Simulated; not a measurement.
SrNbO3:

```xyz
5
Lattice="4.0697 0.0000 0.0000 0.0000 4.0697 0.0000 0.0000 0.0000 4.0697" Properties=species:S:1:pos:R:3 pbc="T T T"
Nb    0.0000    0.0000    0.0000
Sr    2.0348    2.0348    2.0348
O     2.0348    0.0000    0.0000
O     0.0000    0.0000    2.0348
O     0.0000    2.0348    0.0000
```

The cell comes from a database or a generator and needn't be the stable form of this composition.

Program: an electronic-structure code. Alike in all runs: potentials or basis all-electron LAPW, scalar-relativistic; no spin polarisation; cell as given; k mesh 7 × 7 × 7; smearing fermi-dirac 0.05 eV.

Problem. Order these runs on this cell by their pressure, lowest first.
A. level r2SCAN; cutoff (eV) 350; basis error allowed 0.002 eV/atom
B. level LDA; cutoff (eV) 349; basis error allowed 0.002 eV/atom
C. level PBEsol; cutoff (eV) 377; basis error allowed 0.001 eV/atom

Solution. B (-11.2 GPa), C (-6.8 GPa), A (-4.5 GPa).

Caveats: an odd number of electrons without spin polarisation forces a metal; a magnetic or distorted state may lie lower.

Not every run made on this cell is shown here.

Wall-clock times with 5 atoms in the input: PBEsol single point, 11 s; LDA band structure, 16 s; r2SCAN band structure, 18 s. They ran on 4 threads of Arm Neoverse V1. The times give a sense of scale, and aren't a controlled comparison. The hosts were shared, so the times are rough. The program was a development build.
